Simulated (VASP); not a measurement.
# GaAs (Imm2) in VASP: further runs

Runs on GaAs. Level: PBEsol. Tasks: single point.

Program: VASP 6.6.1. These are calculated values, not measurements. Logs are shortened: lines on timing, memory, paths and dates and some standing lists are left out, and cuts for length are marked.

### 1 The crystal as given

The structure is orthorhombic, space group Imm2 (No. 44). Conventional cell: a = 4.956 Å, b = 5.263 Å, c = 2.970 Å, α = 90.00°, β = 90.00°, γ = 90.00°. Around As (site symmetry mm2) lie 4 Ga at 2.67 to 2.69 Å and 2 As at 2.97 Å. Ga (site symmetry mm2) has 4 As at 2.67 to 2.69 Å and 2 Ga at 2.97 Å as nearest neighbours.

Measurements of this composition are mostly on another form, of space group No. 216.

### 2 Single point, PBEsol, spin-orbit coupling, no magnetisation

INCAR

```
  PREC = Accurate
  ENCUT = 600
  EDIFF = 1E-7
  ISMEAR = 0
  SIGMA = 0.02
  LREAL = False
  LASPH = True
  NELM = 100
  ALGO = Normal
  ISIF = 2
  LWAVE = False
  LCHARG = False
  MAGMOM = 0 0 0 0 0 0
  LORBIT = 11
  LSORBIT = True
  GGA_COMPAT = False
  GGA = PS
  NBANDS = 34
```

KPOINTS

```
Automatic mesh
0
Gamma
  4 4 4
```

POSCAR

```
GaAs
1.0
   -2.4780500000      2.6317040000      1.4848330000
    2.4780500000     -2.6317040000      1.4848330000
    2.4780500000      2.6317040000     -1.4848330000
As Ga
1 1
Direct
    0.9524160000      0.9524160000      0.0000000000
    0.6020630000      0.1020630000      0.5000000000
```

Potentials or basis: VASP PAW PBE potentials, release 64 (As, Ga_d).

Run with:

```console
$ cat potpaw_PBE.64/As/POTCAR potpaw_PBE.64/Ga_d/POTCAR > POTCAR
$ mpirun -np 1 vasp_ncl > vasp.out
```

OUTCAR:

```text
PREC = Accurate
   ENCUT = 600
   EDIFF = 1E-7
   ISMEAR = 0
   LREAL = False
   LASPH = True
   NELM = 100
   ISIF = 2
   LORBIT = 11
   LSORBIT = True
   GGA = PS

 Found     26 irreducible k-points:

 Following reciprocal coordinates:
            Coordinates               Weight
  0.000000  0.000000  0.000000      1.000000
  0.250000  0.000000  0.000000      2.000000
 -0.250000  0.000000  0.000000      2.000000
  0.500000  0.000000  0.000000      2.000000
  0.000000  0.250000 -0.000000      2.000000
 -0.000000 -0.250000  0.000000      2.000000
   k-points           NKPTS =     26   k-points in BZ     NKDIM =     26   number of bands    NBANDS=     34
   number of dos      NEDOS =    301   number of ions     NIONS =      2
   total plane-waves  NPLWV =  32768
   dimension x,y,z NGX =    32 NGY =   32 NGZ =   32
   dimension x,y,z NGXF=    64 NGYF=   64 NGZF=   64
   ions per type =               1   1
   NGX,Y,Z   is equivalent  to a cutoff of  13.61, 13.61, 13.61 a.u.
   NGXF,Y,Z  is equivalent  to a cutoff of  27.23, 27.23, 27.23 a.u.
 SYSTEM =  unknown system
   PREC   = accura    normal or accurate (medium, high low for compatibility)
   ISTART =      0    job   : 0-new  1-cont  2-samecut
   ICHARG =      2    charge: 1-file 2-atom 10-const
   ISPIN  =      1    spin polarized calculation?
   LNONCOLLINEAR =      T non collinear calculations
   LSORBIT =      T    spin-orbit coupling
   LASPH  =      T    aspherical Exc in radial PAW
   ENCUT  =  600.0 eV  44.10 Ry    6.64 a.u.   7.80  7.80  7.80*2*pi/ulx,y,z
   NELM   =    100;   NELMIN=  2; NELMDL= -5     # of ELM steps
   EDIFF  = 0.1E-06   stopping-criterion for ELM
   LREAL  =      F    real-space projection
   EDIFFG = 0.1E-05   stopping-criterion for IOM
   NSW    =      0    number of steps for IOM
   IBRION =     -1    ionic relax: 0-MD 1-quasi-New 2-CG
   NFREE  =      0    steps in history (QN), initial steepest desc. (CG)
   ISIF   =      2    stress and relaxation
   ISYM   =      2    0-nonsym 1-usesym 2-fastsym
   POTIM  = 0.5000    time-step for ionic-motion
   TEBEG  =    0.0;   TEEND  =   0.0 temperature during run
   PSTRESS=    0.0 pullay stress
   NELECT =      18.0000    total number of electrons
   NUPDOWN=      -1.0000    fix difference up-down
   EMIN   =  10.00;   EMAX   =-10.00  energy-range for DOS
   EFERMI =   0.00;   METHOD = LEGACY
   ISMEAR =     0;   SIGMA  =   0.02  broadening in eV -4-tet -1-fermi 0-gaus
   EFERMI_NEDOS =   21; number of points for ismear=-14 and -15
   IALGO  =     38    algorithm
   IMIX   =      4    mixing-type and parameters
     AMIX     =   0.40;   BMIX     =  1.00
     AMIX_MAG =   1.60;   BMIX_MAG =  1.00
  volume/ion in A,a.u.               =      19.37       130.69
  Fermi-wavevector in a.u.,A,eV,Ry     =   1.268053  2.396273 21.877605  1.607959
  Thomas-Fermi vector in A             =   2.401168
   LORBIT       =     11    0 simple, 1 ext, 2 COOP (PROOUT), +10 PAW based schemes
   GGA     = PS    functional components
   LHFCALC =     F    Hartree Fock is set to
   AEXX    =    0.0000 exact exchange contribution
   IVDW    =     0    specifies the selected vdW correction
   LEPSILON=     F    determine dielectric tensor
   LRPA    =     F    only Hartree local field effects (RPA)
 Gauss-broadening in eV      SIGMA  =   0.02
  energy-cutoff  :      600.00
  volume of cell :       38.73
 maximum number of plane-waves:      2612
   NGX = 15   NGY = 15   NGZ = 15

 number of electron      18.0000008 magnetization      -0.0000000      0.0000000      0.0000000

 number of electron      18.0000008 magnetization      -0.0000000      0.0000000     -0.0000000

 number of electron      18.0000008 magnetization       0.0000000      0.0000000      0.0000000

 Free energy of the ion-electron system (eV)
  ---------------------------------------------------
  ext. energy  EPLUGINS =         0.00000000
  ---------------------------------------------------
  free energy    TOTEN  =        -8.56792424 eV

  energy without entropy =       -8.56706389  energy(sigma->0) =       -8.56749406

 E-fermi :   5.1371     XC(G=0): -10.8390

 val. band max:        5.1362910921   @ k =   0.5000   0.5000   0.0000
 cond. band min:       5.1424110546   @ k =  -0.2500   0.0000   0.0000
 fundamental gap:      0.0061199625
 Fermi energy:         5.1371162729

 k-point     1 :       0.0000    0.0000    0.0000
  band No.  band energies     occupation
      1      -9.8185      1.00000
      2      -9.8185      1.00000
      3      -9.7615      1.00000
      4      -9.7615      1.00000
      5      -9.3623      1.00000
      6      -9.3623      1.00000
[... 22 lines left out ...]
     29      16.1680      0.00000
     30      16.1680      0.00000

 k-point     2 :       0.2500    0.0000    0.0000
  band No.  band energies     occupation
      1      -9.7868      1.00000
      2      -9.7834      1.00000
      3      -9.7673      1.00000
      4      -9.7670      1.00000
      5      -9.3414      1.00000
      6      -9.3343      1.00000
[... 22 lines left out ...]
     29      13.8026      0.00000
     30      13.8031      0.00000

 k-point     3 :      -0.2500    0.0000    0.0000
  band No.  band energies     occupation
      1      -9.7868      1.00000
      2      -9.7834      1.00000
      3      -9.7673      1.00000
      4      -9.7670      1.00000
      5      -9.3414      1.00000
      6      -9.3343      1.00000
[... 22 lines left out ...]
     29      13.8026      0.00000
     30      13.8031      0.00000

 k-point     4 :       0.5000    0.0000    0.0000
  band No.  band energies     occupation
      1      -9.7809      1.00000
      2      -9.7809      1.00000
      3      -9.7750      1.00000
      4      -9.7750      1.00000
      5      -9.3603      1.00000
      6      -9.3603      1.00000
[... 22 lines left out ...]
     29      16.8106      0.00000
     30      16.8106      0.00000

 k-point     5 :       0.0000    0.2500   -0.0000
  band No.  band energies     occupation
      1      -9.7930      1.00000
      2      -9.7849      1.00000
      3      -9.7670      1.00000
      4      -9.7659      1.00000
      5      -9.3495      1.00000
      6      -9.3386      1.00000
[... 22 lines left out ...]
     29      14.9997      0.00000
     30      15.0005      0.00000

 k-point     6 :      -0.0000   -0.2500    0.0000
  band No.  band energies     occupation
      1      -9.7930      1.00000
      2      -9.7849      1.00000
      3      -9.7670      1.00000
      4      -9.7659      1.00000
      5      -9.3495      1.00000
      6      -9.3386      1.00000
[... 22 lines left out ...]
     29      14.9997      0.00000
     30      15.0005      0.00000

 [... further k-points ...]

 [bands above 30 left out]

------------------------ aborting loop because EDIFF is reached ----------------------------------------

  FORCE on cell =-STRESS in cart. coord.  units (eV):
  Direction    XX          YY          ZZ          XY          YZ          ZX
  --------------------------------------------------------------------------------------
  -------------------------------------------------------------------------------------
  Total       -1.1465829     -2.4690911     -0.0616818      0.0000000      0.0000000      0.0000000
  in kB      -47.4276190   -102.1322718     -2.5514240      0.0000000      0.0000000      0.0000000
  external PRESSURE =     -50.7037716 kB  Pullay stress =       0.0000000 kB

 VOLUME and BASIS-vectors are now :
 -----------------------------------------------------------------------------
  energy-cutoff  :      600.00
  volume of cell :       38.73
      direct lattice vectors                 reciprocal lattice vectors
    -2.478050000  2.631704000  1.484833000     0.000000000  0.189990972  0.336738206
     2.478050000 -2.631704000  1.484833000     0.201771554  0.000000000  0.336738206
     2.478050000  2.631704000 -1.484833000     0.201771554  0.189990972  0.000000000

 POSITION                                       TOTAL-FORCE (eV/Angst)
 -----------------------------------------------------------------------------------
      0.00000      0.00000      2.82836        -0.000000     -0.000000     -0.062041
      0.00000      2.63170      0.30309         0.000000      0.000000      0.062041
 -----------------------------------------------------------------------------------
    total drift:                               -0.000000      0.000000      0.000248

  FREE ENERGIE OF THE ION-ELECTRON SYSTEM (eV)
  ---------------------------------------------------
  free  energy   TOTEN  =        -8.5679242387 eV

  energy  without entropy=       -8.5670638856  energy(sigma->0) =       -8.56749406

 Spin-Orbit-Coupling matrix elements

 Ion:    1  E_soc:     -0.0269973
 l=   1
     0.0000000    -0.0042914    -0.0045770
    -0.0042914     0.0000000    -0.0046104
    -0.0045770    -0.0046104     0.0000000
 l=   2
     0.0000000    -0.0000008     0.0000000    -0.0000002    -0.0000038
    -0.0000008     0.0000000    -0.0000066    -0.0000005    -0.0000009
     0.0000000    -0.0000066     0.0000000    -0.0000062     0.0000000
    -0.0000002    -0.0000005    -0.0000062     0.0000000    -0.0000010
    -0.0000038    -0.0000009     0.0000000    -0.0000010     0.0000000
 l=   3
     0.0000000     0.0000000     0.0000000     0.0000000     0.0000000     0.0000000     0.0000000
     0.0000000     0.0000000     0.0000000     0.0000000     0.0000000     0.0000000     0.0000000
     0.0000000     0.0000000     0.0000000     0.0000000     0.0000000     0.0000000     0.0000000
     0.0000000     0.0000000     0.0000000     0.0000000     0.0000000     0.0000000     0.0000000
     0.0000000     0.0000000     0.0000000     0.0000000     0.0000000     0.0000000     0.0000000
     0.0000000     0.0000000     0.0000000     0.0000000     0.0000000     0.0000000     0.0000000
     0.0000000     0.0000000     0.0000000     0.0000000     0.0000000     0.0000000     0.0000000

 Ion:    2  E_soc:     -0.0105983
 l=   1
     0.0000000    -0.0009773    -0.0009701
    -0.0009773     0.0000000    -0.0009075
    -0.0009701    -0.0009075     0.0000000
 l=   2
     0.0000000    -0.0001688     0.0000000    -0.0001650    -0.0006361
    -0.0001688     0.0000000    -0.0004945    -0.0001651    -0.0001597
     0.0000000    -0.0004945     0.0000000    -0.0004956     0.0000000
    -0.0001650    -0.0001651    -0.0004956     0.0000000    -0.0001595
    -0.0006361    -0.0001597     0.0000000    -0.0001595     0.0000000
 l=   3
     0.0000000     0.0000000     0.0000000     0.0000000     0.0000000     0.0000000     0.0000000
     0.0000000     0.0000000     0.0000000     0.0000000     0.0000000     0.0000000     0.0000000
     0.0000000     0.0000000     0.0000000     0.0000000     0.0000000     0.0000000     0.0000000
     0.0000000     0.0000000     0.0000000     0.0000000     0.0000000     0.0000000     0.0000000
     0.0000000     0.0000000     0.0000000     0.0000000     0.0000000     0.0000000     0.0000000
     0.0000000     0.0000000     0.0000000     0.0000000     0.0000000     0.0000000     0.0000000
     0.0000000     0.0000000     0.0000000     0.0000000     0.0000000     0.0000000     0.0000000

 total charge

# of ion       s       p       d       tot
------------------------------------------
    1        1.280   1.371   0.040   2.691
    2        0.954   0.578   9.975  11.507
--------------------------------------------------
tot          2.235   1.949  10.015  14.198

 magnetization (x)

# of ion       s       p       d       tot
------------------------------------------
    1        0.000   0.000   0.000   0.000
    2        0.000   0.000   0.000   0.000
--------------------------------------------------
tot          0.000   0.000   0.000   0.000

 magnetization (y)

# of ion       s       p       d       tot
------------------------------------------
    1        0.000   0.000   0.000   0.000
    2        0.000   0.000   0.000   0.000
--------------------------------------------------
tot          0.000   0.000   0.000   0.000

 magnetization (z)

# of ion       s       p       d       tot
------------------------------------------
    1        0.000   0.000   0.000   0.000
    2        0.000  -0.000   0.000  -0.000
--------------------------------------------------
tot          0.000  -0.000   0.000  -0.000
```

Wall time 79 s (1 thread of Intel Xeon Platinum 8488C (Sapphire Rapids), shared host); peak memory 0.33 GiB.

The run converged, but some of its settings lie outside the range that counts as converged, so its numbers aren't taken as properties of the crystal.

What came out:

```
Free energy                                           : -8.5679 eV
Pressure                                              : -5.1 GPa
Largest force                                         : 0.062 eV/Å
Valence electrons inside the program's atomic spheres : As 2.69; Ga 11.51
```

Caveat: the k mesh is coarse (spacing up to 0.62 Å⁻¹), so the values aren't converged; the PAW data sets were made with another functional, which shifts forces and pressure a little.

### 3 Single point, PBEsol, spin-orbit coupling, no magnetisation

INCAR: that of step 2 with these lines changed.

```diff
@@ -1,3 +1,3 @@
   PREC = Accurate
-  ENCUT = 600
+  ENCUT = 300
   EDIFF = 1E-7
```

KPOINTS

```
Automatic mesh
0
Gamma
  6 6 6
```

POSCAR is that of step 2.

Potentials or basis: VASP PAW PBE potentials, release 64 (As, Ga_d).

Run with:

```console
$ cat potpaw_PBE.64/As/POTCAR potpaw_PBE.64/Ga_d/POTCAR > POTCAR
$ mpirun -np 1 vasp_ncl > vasp.out
```

Run time: 83 s. Hardware: 1 thread of Intel Xeon Platinum 8488C (Sapphire Rapids), shared host; peak memory 0.23 GiB.

These settings aren't checked as converged: the numbers below hold their error.

What came out:

- Free energy: -8.4632 eV
- Largest force: 0.004 eV/Å
- Valence electrons inside the program's atomic spheres: As 2.69; Ga 11.53

Caveat: the k mesh is coarse (spacing up to 0.41 Å⁻¹), so the values aren't converged; the cutoff is under 1.25 times the usual one of these potentials, so pressure, stress and relaxed cells hold a basis-set (Pulay) error; the PAW data sets were made with another functional, which shifts forces and pressure a little.

### 4 Single point, PBEsol, spin-orbit coupling, no magnetisation

INCAR: that of step 3 with these lines changed.

```diff
@@ -1,3 +1,3 @@
   PREC = Accurate
-  ENCUT = 300
+  ENCUT = 350
   EDIFF = 1E-7
```

KPOINTS is that of step 3.

POSCAR is that of step 3.

Potentials or basis: VASP PAW PBE potentials, release 64 (As, Ga_d).

Run with:

```console
$ cat potpaw_PBE.64/As/POTCAR potpaw_PBE.64/Ga_d/POTCAR > POTCAR
$ mpirun -np 1 vasp_ncl > vasp.out
```

OUTCAR:

```text
PREC = Accurate
   ENCUT = 350
   EDIFF = 1E-7
   ISMEAR = 0
   LREAL = False
   LASPH = True
   NELM = 100
   ISIF = 2
   LORBIT = 11
   LSORBIT = True
   GGA = PS

 Found     75 irreducible k-points:

 Following reciprocal coordinates:
            Coordinates               Weight
  0.000000  0.000000  0.000000      1.000000
  0.166667  0.000000  0.000000      2.000000
 -0.166667  0.000000  0.000000      2.000000
  0.333333 -0.000000  0.000000      2.000000
 -0.333333  0.000000 -0.000000      2.000000
  0.500000  0.000000  0.000000      2.000000
   k-points           NKPTS =     75   k-points in BZ     NKDIM =     75   number of bands    NBANDS=     34
   number of dos      NEDOS =    301   number of ions     NIONS =      2
[... 344 lines left out ...]
     0.0000000     0.0000000     0.0000000     0.0000000     0.0000000     0.0000000     0.0000000
     0.0000000     0.0000000     0.0000000     0.0000000     0.0000000     0.0000000     0.0000000
     0.0000000     0.0000000     0.0000000     0.0000000     0.0000000     0.0000000     0.0000000
     0.0000000     0.0000000     0.0000000     0.0000000     0.0000000     0.0000000     0.0000000
     0.0000000     0.0000000     0.0000000     0.0000000     0.0000000     0.0000000     0.0000000
     0.0000000     0.0000000     0.0000000     0.0000000     0.0000000     0.0000000     0.0000000

 total charge

# of ion       s       p       d       tot
------------------------------------------
    1        1.286   1.363   0.039   2.688
    2        0.983   0.579   9.972  11.534
--------------------------------------------------
tot          2.269   1.943  10.011  14.222

 magnetization (x)

# of ion       s       p       d       tot
------------------------------------------
    1        0.000   0.000   0.000   0.000
    2        0.000   0.000   0.000   0.000
--------------------------------------------------
tot          0.000   0.000   0.000   0.000

 magnetization (y)

# of ion       s       p       d       tot
------------------------------------------
    1        0.000   0.000   0.000   0.000
    2        0.000   0.000   0.000   0.000
--------------------------------------------------
tot          0.000   0.000   0.000   0.000

 magnetization (z)

# of ion       s       p       d       tot
------------------------------------------
    1       -0.000  -0.000   0.000  -0.000
    2        0.000   0.000  -0.000   0.000
--------------------------------------------------
tot         -0.000   0.000  -0.000  -0.000
```

Wall time 91 s (1 thread of Intel Xeon Platinum 8488C (Sapphire Rapids), shared host); peak memory 0.24 GiB.

These settings aren't checked as converged: the numbers below hold their error.

What came out:

```
Free energy                                           : -8.4625 eV
Pressure                                              : -3.3 GPa
Largest force                                         : 0.004 eV/Å
Valence electrons inside the program's atomic spheres : As 2.69; Ga 11.53
```

Caveat: the k mesh is coarse (spacing up to 0.41 Å⁻¹), so the values aren't converged; the cutoff is under 1.25 times the usual one of these potentials, so pressure, stress and relaxed cells hold a basis-set (Pulay) error; the PAW data sets were made with another functional, which shifts forces and pressure a little.

### 5 For comparison

An earlier run on the cell as given: functional PBE; potentials or basis VASP PAW PBE potentials, release 64 (As, Ga_d); cutoff 520 eV; k mesh 10 × 10 × 10; occupations fermi-dirac, width 0.05 eV; no spin polarisation.

- Pressure: 0.0 GPa
- Largest force: 0.014 eV/Å
- Band gap on the k mesh: none (metal or under the smearing width)
